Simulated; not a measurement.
Runs of the program on ZnAg. It takes space group Pm-3m (No. 221, cubic). The conventional cell has a = 3.156 Å, b = 3.156 Å, c = 3.156 Å, α = 90.00°, β = 90.00°, γ = 90.00°. Ag (site symmetry m-3m) has 8 Zn at 2.73 Å as nearest neighbours. Zn (site symmetry m-3m) is surrounded by 8 Ag at 2.73 Å.

```tsv
task	potentials or basis	spin	cutoff (eV)	points for each segment of the path	gap on the mesh (eV)	pressure (GPa)	V0 of scaled cells (Å³/atom)	B0 (GPa)
band structure	built-in PAW	off	420	14	none	-3.6	-	-
equation of state	built-in PAW earlier set	off	660	-	-	-	15.18	114
equation of state	built-in PAW	off	420	-	-	-	15.18	115
equation of state	PseudoDojo standard	off	1143	-	-	-	15.17	115
band structure	built-in PAW	SOC, no magnetisation	420	14	none	(a)	-	-
equation of state	JTH PAW	off	1380	-	-	-	15.18	114
equation of state	PseudoDojo stringent	off	1143	-	-	-	15.17	115
```

Alike in all rows: level PBEsol; cell as given; k mesh 8 × 8 × 8; smearing fermi-dirac 0.05 eV.

Q: Estimate the missing entries.

A: (a) -3.7.

Caveats: the PAW data sets come from PBE, with cores solved anew for the run's functional, which leaves a small shift of forces and pressure (some runs).

A k mesh can miss the band edges, and rows without SOC leave out spin-orbit coupling on Ag.

A gap of «none» marks a metal or a gap under the smearing width.

Wall times with 2 atoms in the input: PBEsol band structure, 1.8 s on 2 threads of Arm Neoverse V2; PBEsol band structure with spin-orbit coupling, 12 s on 2 threads of Arm Neoverse V2; PBEsol equation of state (5 runs), 7.4 to 27 s each on 2 threads of Arm Neoverse V1. Each time covers all that its run computed. The hosts were shared, and the program was a development build.
